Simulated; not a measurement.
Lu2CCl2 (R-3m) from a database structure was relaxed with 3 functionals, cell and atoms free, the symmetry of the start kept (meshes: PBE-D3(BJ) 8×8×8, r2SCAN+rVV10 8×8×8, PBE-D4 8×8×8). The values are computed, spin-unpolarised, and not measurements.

The PBE-D4 result:
```yaml
crystal:
  lattice:
    - [1.79118, 1.03414, 9.13746]
    - [-1.79118, 1.03414, 9.13746]
    - [0.00000, -2.06828, 9.13746]
  atoms:
    - { symbol: Lu, position: [0.11959, 0.11959, 0.11959] }
    - { symbol: Lu, position: [0.88041, 0.88041, 0.88041] }
    - { symbol: C, position: [0.50000, 0.50000, 0.50000] }
    - { symbol: Cl, position: [0.72312, 0.72312, 0.72312] }
    - { symbol: Cl, position: [0.27688, 0.27688, 0.27688] }
```

Space group R-3m (No. 166), trigonal; conventional cell a = 3.582 Å, c = 27.412 Å, 20.31 Å³ an atom. Lu is surrounded by 3 C at 2.44 Å and 3 Cl at 2.70 Å; C is surrounded by 6 Lu at 2.44 Å; Cl is surrounded by 3 Lu at 2.70 Å.

(1) How does the cell change with r2SCAN+rVV10?

(2) What lattice does PBE-D3(BJ) give?

Results:

(1) a = 3.578 Å, c = 27.101 Å; the volume differs by -1.4 % from PBE-D4's. Lu has 3 C at 2.43 Å and 3 Cl at 2.69 Å; C has 6 Lu at 2.43 Å; Cl has 3 Lu at 2.69 Å.

(2) a = 3.577 Å, c = 27.146 Å; the volume differs by -1.3 % from PBE-D4's. Lu has 3 C at 2.44 Å and 3 Cl at 2.69 Å; C has 6 Lu at 2.44 Å; Cl has 3 Lu at 2.69 Å.

Wall times with 5 atoms in the input: PBE band structure, 5.5 s; PBE-D4 relaxation, 32 s; PBE-D3(BJ) relaxation, 32 s; r2SCAN+rVV10 relaxation, 53 s. They ran on 4 threads of Arm Neoverse V2. Launch command: `dft run input.yaml --threads 4 --pin off --max-ram 5529MiB --backend cpu --events-out ev --progress --plain --runs-dir out`. This isn't a like-for-like benchmark. The hosts were shared, so the times are rough. The program was a development build.
